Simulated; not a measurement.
## TlI under strain

The calculation used an electronic-structure code, DFT LDA, scalar-relativistic, plane waves, PAW. Settings: 420 eV cutoff, 8×8×8 k-mesh, Gaussian smearing of 0.02 eV, no spin polarisation.

Starting point, cell and atoms relaxed:

```xyz
2
Lattice="4.0638 0.0000 0.0000 0.0000 4.0638 0.0000 0.0000 0.0000 4.0638" Properties=species:S:1:pos:R:3 pbc="T T T"
Tl    0.0000    0.0000    0.0000
I     2.0319    2.0319    2.0319
```

Deformation: biaxial strain in the a-b plane, with the length and tilt of c and the atoms relaxed, all within the symmetry that the strain leaves. Energies are extrapolated to zero smearing. Stress is positive in compression, on the Cartesian axes of the cell above. Gaps are Kohn–Sham gaps over the whole zone.

Spin-orbit coupling is left out, which matters for the bands and energies of heavy elements.

| strain (%) | ΔE (meV/atom) | a (Å) | b (Å) | c (Å) | σxx (GPa) | σyy (GPa) | σzz (GPa) | gap (eV) |
| --- | --- | --- | --- | --- | --- | --- | --- | --- |
| -6.0 | 39.6 | 3.820 | 3.820 | 4.304 | 3.32 | 3.32 | 0.00 | 0.25 |
| -4.0 | ? | 3.901 | 3.901 | ? | ? | ? | ? | ? |
| -2.0 | 4.1 | 3.983 | 3.983 | 4.135 | 1.01 | 1.01 | 0.00 | 0.81 |
| +0.0 | 0.0 | 4.064 | 4.064 | 4.064 | -0.02 | -0.02 | -0.02 | 1.09 |
| +2.0 | 4.1 | 4.145 | 4.145 | 4.000 | -0.96 | -0.96 | 0.00 | 1.07 |
| +4.0 | ? | 4.226 | 4.226 | ? | ? | ? | ? | ? |
| +6.0 | 35.1 | 4.308 | 4.308 | 3.909 | -2.64 | -2.64 | 0.00 | 0.89 |

Question: Fill in the row at -4.0 %.

Answer: ΔE 17.0 meV/atom; c 4.216 Å; σxx 2.11 GPa; σyy 2.11 GPa; σzz 0.01 GPa; gap 0.52 eV.

Question: Fill in the row at +4.0 %.

Answer: ΔE 16.0 meV/atom; c 3.949 Å; σxx -1.84 GPa; σyy -1.84 GPa; σzz 0.00 GPa; gap 1.08 eV.

Timing: 14 of the runs behind this (inputs of 2 atoms) took 3.2 to 28 s of wall time each (median 14 s), on one thread of Arm Neoverse V1. For example: LDA single point, 3.2 s; LDA cell relaxation (6 runs), 24 to 28 s each. Launch command: `dft run input.yaml --threads 1 --pin off --max-ram 2560MiB --backend cpu --events-out ev --progress --plain --runs-dir out`. This isn't a like-for-like benchmark. The hosts were shared, so the times are rough. The program was a development build.
